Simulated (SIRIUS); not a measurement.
**CdCl2 under changes of volume**

One of the cells (24.903 Å³/atom); the others are scaled copies at fixed shape and fractional positions:

```
CELL_PARAMETERS angstrom
1.92500 1.11140 5.82000
-1.92500 1.11140 5.82000
0.00000 -2.22280 5.82000
ATOMIC_POSITIONS crystal
Cd 0.00000 0.00000 0.00000
Cl 0.75000 0.75000 0.75000
Cl 0.25000 0.25000 0.25000
```

```yaml
Program: SIRIUS 7.12.0
Functional: PBEsol
Potentials_or_basis: PseudoDojo 0.4.1 PBEsol standard (scalar relativistic)
Cutoff: 1388 eV
Density_cutoff: 5552 eV
k_mesh: 8 × 8 × 8
Occupations: fermi-dirac, width 0.05 eV
Spin: no spin polarisation
```

| volume (Å³/atom) | energy over the lowest point (meV/atom) | pressure (GPa) | gap on the mesh (eV) | largest force (eV/Å) |
| --- | --- | --- | --- | --- |
| 23.409 | 4.90 | 2.0 | 3.50 | 0.084 |
| 23.907 | 0.62 | 0.7 | 3.42 | 0.060 |
| 24.405 | 0.00 | -0.4 | 3.34 | 0.193 |
| 24.903 | ? | ? | ? | ? |
| 25.401 | 8.13 | -2.2 | 3.20 | 0.425 |
| 25.899 | 16.18 | -3.0 | 3.13 | 0.528 |
| 26.397 | 26.50 | -3.7 | 3.07 | 0.621 |

Q: What does the run at 24.903 Å³/atom give?

A: Energy over the lowest point 2.62 meV/atom; pressure -1.4 GPa; gap on the mesh 3.27 eV; largest force 0.314 eV/Å.

Worked out: A Birch-Murnaghan fit of order 3 (a polynomial in V^(-2/3)) to the other rows has its minimum at 24.24 Å³/atom with B0 = V·E''(V) = 53 GPa and B' = 4.8 at fixed shape and positions, which overstates the stiffness. It gives 2.63 meV/atom at 24.903 Å³/atom, against the run's 2.62, and -dE/dV = -1.3 GPa, against -1.4. A straight line through the other rows of the gap, of slope -3.59 eV per unit of ln V, gives 3.27 eV, against the run's 3.27.

Energies are extrapolated to zero smearing.

Caveats: the cell's inner coordinates are idealised or old, which leaves forces on the atoms.

A mesh can miss the band edges. Spin-orbit coupling on Cd is left out.

Run times: 7 timed runs behind this (PBEsol single point; inputs of 3 atoms) took 2 to 2.3 min of wall time each (median 2 min), on 4 threads of Intel Xeon 6975P-C (Granite Rapids). The hosts were shared, so the times are rough.
